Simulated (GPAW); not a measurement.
Runs of GPAW 26.7.0 on BN. It takes space group P6_3mc (No. 186, hexagonal). Conventional cell: a = 2.554 Å, b = 2.554 Å, c = 4.227 Å, α = 90.00°, β = 90.00°, γ = 120.00°. N (site symmetry 3m) is surrounded by 4 B at 1.57 to 1.58 Å. B (site symmetry 3m) is surrounded by 4 N at 1.57 to 1.58 Å. Measurements of this composition are mostly on another form, of space group No. 194.

```csv
task,level,potentials or basis,cell,k mesh,cutoff (eV),smearing,response ecut,eta,response k mesh,domega0,omega2,gap on the mesh (eV),pressure (GPa),relaxed volume (Å³/atom),largest force (eV/Å)
optical spectrum,RPBE,"the program's PAW data sets (release 1.2.1) made for this functional, pw",as given,10 × 10 × 5,600,fermi-dirac 0.001 eV,50 eV,0.1 eV,15 × 15 × 8,0.05 eV,10 eV,5.45,-,-,-
relaxation of cell and atoms,PBEsol,"PAW data sets generated in the run's folder for this functional, pw",relaxed,9 × 9 × 5,800,fermi-dirac 0.05 eV,-,-,-,-,-,(a),0.1,5.86,0.02
single point,PBEsol,"PAW data sets generated in the run's folder for this functional, pw",as given,12 × 12 × 6,800,fermi-dirac 0.05 eV,-,-,-,-,-,4.98,-7.1,-,0.01
relaxation of cell and atoms,SCAN,"GPAW PAW data sets (gpaw-data 1.2.1), pw",relaxed,8 × 8 × 5,800,fermi-dirac 0.05 eV,-,-,-,-,-,6.03,0.0,5.85,-
optical spectrum,LDA,"the program's PAW data sets (release 1.2.1) made for this functional, pw",as given,10 × 10 × 5,600,fermi-dirac 0.001 eV,50 eV,0.1 eV,15 × 15 × 8,0.05 eV,10 eV,5.16,-,-,-
relaxation of cell and atoms,PBEsol+D3(BJ),"PAW data sets generated in the run's folder for this functional, pw",relaxed,9 × 9 × 5,800,fermi-dirac 0.05 eV,-,-,-,-,-,4.93,0.0,5.80,0.01
relaxation of cell and atoms,PBEsol+D4,"PAW data sets generated in the run's folder for this functional, pw",relaxed,9 × 9 × 5,800,fermi-dirac 0.05 eV,-,-,-,-,-,4.93,0.0,5.81,0.01
relaxation of cell and atoms,PBEsol+D3(BJ)+ATM,"PAW data sets generated in the run's folder for this functional, pw",relaxed,9 × 9 × 5,800,fermi-dirac 0.05 eV,-,-,-,-,-,4.93,0.0,5.81,0.01
single point,PBE,"GPAW PAW data sets (gpaw-data 1.2.1), pw",as given,12 × 12 × 6,800,fermi-dirac 0.05 eV,-,-,-,-,-,(b),-1.2,-,0.02
band structure,LDA,"the program's PAW data sets (release 1.2.1) made for this functional, pw",as given,10 × 10 × 5,800,fermi-dirac 0.05 eV,-,-,-,-,-,5.18,-15.0,-,0.02
```

Alike in all rows: no spin polarisation.

Task: Estimate the missing entries.

Result: (a) 4.96; (b) 5.20.

Caveats: an odd mesh through Γ misses points on the zone boundary, where band edges often lie (some runs); the real-space grid changes only in steps as the cell moves (some runs); the long-wavelength limit can be off by a per cent or two (some runs); the PAW data sets were made with another functional, which shifts forces and pressure a little (some runs); the mesh misses the band edges, which the band path finds closer together (some runs).

Not every run made on this cell is shown here.

Time and hardware: 10 timed runs behind this (inputs of 4 atoms) took 37 s to 13 min of wall time each (median 3.2 min), on one thread of various Arm Neoverse and Intel Xeon processors. Among them: PBEsol single point, 37 s; LDA band structure, 42 s; PBE single point, 54 s; PBEsol+D3(BJ) cell relaxation, 3.1 min; PBEsol+D4 cell relaxation, 6.9 min; SCAN cell relaxation, 13 min. This isn't a like-for-like benchmark. The hosts were shared, so the times are rough.
